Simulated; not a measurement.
Runs of the program on Ti2Co. It takes space group Fd-3m (No. 227, cubic). The conventional cell has a = 6.730 Å, b = 6.730 Å, c = 6.730 Å, α = 90.00°, β = 90.00°, γ = 90.00°. Co (site symmetry -43m) is surrounded by 12 Ti at 2.79 Å and 4 Co at 2.91 Å. Around Ti (site symmetry -3m) lie 6 Ti at 2.38 Å.

| task | level | cell | cutoff (eV) | gap on the mesh (eV) | pressure (GPa) | moment (μB) | relaxed volume (Å³/atom) |
| --- | --- | --- | --- | --- | --- | --- | --- |
| relaxation of cell and atoms | LDA | relaxed | 420 | none | 0.0 | (a) | 13.48 |
| relaxation of cell and atoms | r2SCAN | relaxed | 500 | none | 0.0 | 4.89 | 15.10 |
| single point | PBEsol | as given | 420 | none | (b) | (c) | - |
| relaxation of cell and atoms | PBEsol | relaxed | 420 | none | 0.0 | 1.82 | 14.17 |

Alike in all rows: potentials or basis built-in PAW; spin collinear, ferromagnetic start; k mesh 7 × 7 × 7; smearing fermi-dirac 0.05 eV.

Task: Estimate the missing entries.

Result: (a) 1.06; (b) 15.9; (c) 0.94.

Caveats: the PAW data sets come from PBE, with cores solved anew for the run's functional, which leaves a small shift of forces and pressure; the plane-wave basis is chosen anew once the cell has moved, so the energies of steps on either side of that aren't comparable (some runs); the magnetic or orbital state may not be the lowest (some runs); the volume moved by over 15 % (some runs); so large a pressure means that the cell lies far from this level's equilibrium, or that cutoff or potentials fall short (some runs).

A k mesh can miss the band edges.

A gap of «none» marks a metal or a gap under the smearing width.

Not every run made on this cell is shown here.

Wall time of the runs with 6 atoms in the input: PBEsol single point, 20 s on one thread; LDA cell relaxation, 60 s on 2 threads; r2SCAN cell relaxation, 1.9 min on 2 threads; PBEsol cell relaxation, 2 min on one thread. They ran on Arm Neoverse V2 or Intel Xeon at 2.3 GHz. Launch command of the longest: `dft run input.yaml --threads 1 --pin off --max-ram 3584MiB --backend cpu --events-out ev --progress --plain --runs-dir out`. This isn't a like-for-like benchmark. The hosts were shared with other jobs. The program was a development build.
